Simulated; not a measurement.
The system is CrBr2.

```
CELL_PARAMETERS angstrom
3.74467 -1.83106 0.00000
3.74467 1.83106 0.00000
-0.72685 0.00000 6.46595
ATOMIC_POSITIONS crystal
Br 0.35423 0.35423 0.76677
Br 0.64577 0.64577 0.23323
Cr 0.00000 0.00000 0.00000
```

The cell is a database's computed one.

| Item | Value |
| --- | --- |
| Program | unnamed code |
| Task | relaxation of cell and atoms |
| Functional | PBEsol |
| Potentials or basis | built-in PAW |
| Cutoff | 420 eV (not typed: the program's choice for these potentials) |
| k mesh | 8 × 8 × 4 |
| Occupations | fermi-dirac, width 0.05 eV |
| Spin | collinear spin, ferromagnetic start |
| Starting moments | [0.0, 0.0, 3.0] μB |

At the start: volume 29.56 Å³/atom.

**Question.** Where does the relaxation end?

**Answer.** It ends after 7 steps and the volume is 27.32 Å³/atom (-7.6 %); space group C2/m (No. 12, to 0.05 Å); moment 4.00 μB per cell.

The path:
```
step  energy change (eV)  largest force (eV/Å)  volume (Å³)
   1              0.0000                0.3954        88.67
   2             -0.0403                0.2393        83.92
   3             -0.0501                0.0170        83.35
   4             -0.0516                0.0048        82.72
   5             -0.0525                0.0050        81.85
   6             -0.0525                0.0026        81.95
   7             -0.0516                0.0029        81.95
```

Final structure:
```xyz
3
Lattice="3.5439 -1.7989 -0.0044 3.5439 1.7989 -0.0044 -0.6955 0.0000 6.4281" Properties=species:S:1:pos:R:3 pbc="T T T"
Br    1.9235    0.0000    4.9439
Br    4.4688    0.0000    1.4753
Cr    0.0000    0.0000    0.0000
```

Caveat: the plane-wave basis is chosen anew once the cell has moved, so the energies of steps on either side of that aren't comparable; this functional lacks dispersion, which binds the layers, so the pressure and a relaxed spacing across them are unreliable; the PAW data sets come from PBE, with cores solved anew for the run's functional, which leaves a small shift of forces and pressure.

The PBEsol cell relaxation behind this (3 atoms in its input) took 25 s of wall time on 2 threads of Intel Xeon 6975P-C (Granite Rapids), with a peak memory of 0.58 GiB. Command: `dft run input.yaml --threads 2 --pin off --max-ram 5632MiB --backend cpu --events-out ev --progress --plain --runs-dir out`. The host was shared with other jobs. The program was a development build.
